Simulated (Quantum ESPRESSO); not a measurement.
# SrC2 under changes of volume

One of the cells (19.089 Å³/atom); the others are scaled copies at fixed shape and fractional positions:

```xyz
3
Lattice="-2.0572 2.0572 3.3830 2.0572 -2.0572 3.3830 2.0572 2.0572 -3.3830" Properties=species:S:1:pos:R:3 pbc="T T T"
Sr    0.0000    0.0000    0.0000
C     0.0000    0.0000    3.9784
C     0.0000    0.0000    2.7876
```

* Program: Quantum ESPRESSO 7.5
* Functional: PBE
* Potentials or basis: SSSP 1.3 efficiency PBE
* Cutoff: 748 eV
* Density cutoff: 5987 eV
* k mesh: 9 × 9 × 9
* Occupations: fermi-dirac, width 0.05 eV
* Spin: no spin polarisation

```tsv
volume (Å³/atom)	energy over the lowest point (meV/atom)	pressure (GPa)	gap on the mesh (eV)	largest force (eV/Å)
17.943	?	?	?	?
18.325	76.55	11.4	1.91	8.436
18.707	51.90	9.2	1.95	7.526
19.089	32.35	7.2	1.97	6.667
19.470	17.44	5.3	2.00	5.856
19.852	6.78	3.6	2.03	5.091
20.234	0.00	2.0	2.05	4.367
```

Problem. What does the run at 17.943 Å³/atom give?

Solution. Energy over the lowest point 106.80 meV/atom; pressure 13.9 GPa; gap on the mesh 1.88 eV; largest force 9.402 eV/Å.

Worked out: A Birch-Murnaghan fit of order 3 (a polynomial in V^(-2/3)) to the other rows has its minimum at 20.80 Å³/atom, just outside them, with B0 = V·E''(V) = 72 GPa and B' = 3.7 at fixed shape and positions, which overstates the stiffness. It gives 106.74 meV/atom at 17.943 Å³/atom, against the run's 106.80, and -dE/dV = 13.9 GPa, against 13.9. A straight line through the other rows of the gap, of slope 1.4 eV per unit of ln V, extrapolates to 1.89 eV, against the run's 1.88.

Energies are extrapolated to zero smearing.

Caveats: an odd mesh through Γ misses points on the zone boundary, where band edges often lie; forces of over 1 eV/Å show positions far from the minimum, so gaps and moduli don't describe the material at rest. Spin-orbit coupling on Sr is left out.

Time and hardware: 7 timed runs behind this (PBE single point; inputs of 3 atoms) needed 60 to 89 s of wall time each (median 63 s), on one thread of Arm Neoverse V1. Launch command: `OMP_NUM_THREADS=1 pw.x -in pw.in > pw.out`. The hosts were shared with other jobs, which can slow a run.
